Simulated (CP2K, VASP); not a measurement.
Given: the input of a run of VASP 6.6.1 on MnHg. 

INCAR

```
SYSTEM = MnHg
  PREC = Accurate
  ENCUT = 550
  EDIFF = 1E-7
  ISMEAR = 0
  SIGMA = 0.1
  LREAL = .FALSE.
  LASPH = .TRUE.
  NELM = 120
  ALGO = Normal
  ISIF = 2
  LWAVE = .FALSE.
  LCHARG = .FALSE.
  ISPIN = 2
  MAGMOM = 0 4
  LORBIT = 11
  LMAXMIX = 4
  GGA = CA
```

KPOINTS

```
Automatic mesh
0
G
  8 8 8
  0 0 0
```

File POSCAR:

```
MnHg
1.0
    3.2880000000      0.0000000000      0.0000000000
    0.0000000000      3.2880000000      0.0000000000
    0.0000000000      0.0000000000      3.3130000000
Hg Mn
1 1
Cartesian
    0.0000000000      0.0000000000      0.0000000000
    1.6440000000      1.6440000000      1.6565000000
```

Potentials or basis: VASP PAW LDA potentials, release 64 (Hg_sv_GW, Mn_GW).

Run with:

```sh
$ cat potpaw_LDA.64/Hg_sv_GW/POTCAR potpaw_LDA.64/Mn_GW/POTCAR > POTCAR
$ mpirun -np 1 vasp_std > vasp.out
```

Question: Set up the same calculation for CP2K 2026.2. Potentials or basis there: GTH_POTENTIALS Hg GTH-PADE-q12, Mn GTH-PADE-q15; TZVP-MOLOPT-PBE-GTH, TZVP-MOLOPT-SR-GTH basis.

Answer: As run (cutoffs and basis follow the program's own potentials, and thresholds, step limits or extra output files can differ):

The input mnhg_scf.inp:

```
&GLOBAL
  PROJECT mnhg_scf
  RUN_TYPE ENERGY_FORCE
  PRINT_LEVEL LOW
&END GLOBAL
&FORCE_EVAL
  METHOD QS
  STRESS_TENSOR ANALYTICAL
  &DFT
    BASIS_SET_FILE_NAME BASIS_MOLOPT_UZH
    BASIS_SET_FILE_NAME BASIS_MOLOPT_UCL
    POTENTIAL_FILE_NAME GTH_POTENTIALS
    UKS T
    MULTIPLICITY 6
    &MGRID
      CUTOFF 500
      REL_CUTOFF 60
      NGRIDS 5
    &END MGRID
    &QS
      METHOD GPW
      EPS_DEFAULT 1.0E-10
    &END QS
    &KPOINTS
      SCHEME MONKHORST-PACK 8 8 8
      GAMMA_CENTERED T
      SYMMETRY T
      SYMMETRY_BACKEND SPGLIB
    &END KPOINTS
    &SCF
      SCF_GUESS ATOMIC
      EPS_SCF 1.0E-6
      MAX_SCF 150
      ADDED_MOS 13 18
      CHOLESKY OFF
      EPS_EIGVAL 1.0E-7
      &DIAGONALIZATION ON
        ALGORITHM STANDARD
      &END DIAGONALIZATION
      &MIXING ON
        METHOD BROYDEN_MIXING
        ALPHA 0.2
        BETA 1.5
        NBUFFER 10
      &END MIXING
      &SMEAR ON
        METHOD GAUSSIAN
        SIGMA [eV] 0.1
      &END SMEAR
    &END SCF
    &XC
      &XC_FUNCTIONAL
        &LDA_X
        &END LDA_X
        &LDA_C_PW
        &END LDA_C_PW
      &END XC_FUNCTIONAL
    &END XC
    &PRINT
      &KPOINTS ON
      &END KPOINTS
      &MULLIKEN ON
      &END MULLIKEN
      &MO ON
        ENERGIES T
        OCCUPATION_NUMBERS T
        &EACH
          QS_SCF 0
        &END EACH
        ADD_LAST NUMERIC
      &END MO
      &E_DENSITY_CUBE ON
        STRIDE 2
      &END E_DENSITY_CUBE
      &V_HARTREE_CUBE ON
        STRIDE 2
      &END V_HARTREE_CUBE
      &ELF_CUBE ON
        STRIDE 2
      &END ELF_CUBE
    &END PRINT
  &END DFT
  &SUBSYS
    &CELL
      ABC 3.2880000000 3.2880000000 3.3130000000
      ALPHA_BETA_GAMMA 90.0000000000 90.0000000000 90.0000000000
      PERIODIC XYZ
    &END CELL
    &COORD
      Hg  0.0000000000 0.0000000000 0.0000000000
      Mn  1.6440000000 1.6440000000 1.6565000000
    &END COORD
    &KIND Hg
      BASIS_SET TZVP-MOLOPT-PBE-GTH-q12
      POTENTIAL GTH-PADE-q12
    &END KIND
    &KIND Mn
      BASIS_SET TZVP-MOLOPT-SR-GTH-q15
      POTENTIAL GTH-PADE-q15
      MAGNETIZATION 4.0
    &END KIND
    &PRINT
      &ATOMIC_COORDINATES ON
      &END ATOMIC_COORDINATES
      &CELL ON
      &END CELL
    &END PRINT
  &END SUBSYS
  &PRINT
    &FORCES ON
    &END FORCES
    &STRESS_TENSOR ON
    &END STRESS_TENSOR
  &END PRINT
&END FORCE_EVAL
```

Potentials or basis: GTH_POTENTIALS Hg GTH-PADE-q12, Mn GTH-PADE-q15; TZVP-MOLOPT-PBE-GTH, TZVP-MOLOPT-SR-GTH basis.

The run is started by

```sh
$ OMP_NUM_THREADS=1 cp2k.psmp -i mnhg_scf.inp -o mnhg_scf.out
```

Both were run:

|  | VASP | CP2K |
| --- | --- | --- |
| Pressure | -9.6 GPa | -7.6 GPa |
| Net moment | 3.69 μB per cell | 3.92 μB per cell |

The two programs' LDA may be different fits to the electron gas.

The magnetic state is the one that the start led to; the real crystal's order can differ.

Pressure is positive in compression.

Wall times: LDA single point in CP2K, 2.9 min on one thread of Arm Neoverse V2. Each time covers all that its run computed. The hosts were shared, so the times are rough.
